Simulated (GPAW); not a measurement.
Here is a GPAW 26.7.0 calculation.

run.py

```python
from ase.dft.bandgap import bandgap
from ase.io import read, write
from ase.units import GPa
from gpaw import GPAW, PW, setup_paths

setup_paths.insert(0, '.')

atoms = read('POSCAR')

calc = GPAW(mode=PW(600),
            xc='PBEsol',
            kpts={'size': (6, 6, 6), 'gamma': True},
            occupations={'name': 'methfessel-paxton', 'order': 0, 'width': 0.02},
            nbands=22,
            convergence={'density': 1e-05, 'energy': 1e-05},
            maxiter=150,
            txt='gpaw.txt')
atoms.calc = calc
energy = atoms.get_potential_energy()
forces = atoms.get_forces()
stress = atoms.get_stress()
calc.write('gs.gpw')
write('result.traj', atoms)
print(f'Energy: {energy:.6f} eV')
print('Forces (eV/A):')
print(forces.round(4))
print('Stress (GPa):', (stress / GPa).round(3))
print('Fermi level:', round(calc.get_fermi_level(), 4), 'eV')
print(f'Gap: {bandgap(calc)[0]:.4f} eV, direct: {bandgap(calc, direct=True)[0]:.4f} eV')
```

The input POSCAR:

```
K2Se
1.0
    0.0000000000      3.8380000000      3.8380000000
    3.8380000000      0.0000000000      3.8380000000
    3.8380000000      3.8380000000      0.0000000000
Se K
1 2
Direct
    0.0000000000      0.0000000000      0.0000000000
    0.7500000000      0.7500000000      0.7500000000
    0.2500000000      0.2500000000      0.2500000000
```

Potentials or basis: PAW data sets generated in the run's folder for this functional, pw.

The run is started by

```bash
$ gpaw-setup -f PBEsol K Se
$ OMP_NUM_THREADS=1 python run.py
```

**Question.** What does it give for the band gap on the k mesh?

**Answer.** 2.06 eV, indirect (least direct gap 2.20 eV).

**Question.** Estimate the pressure.

**Answer.** -0.4 GPa.

A k mesh can miss the band edges.

The PBEsol single point behind this (3 atoms in its input) took 29 s of wall time on one thread of Arm Neoverse V1. The host was shared with other jobs, which can slow a run.
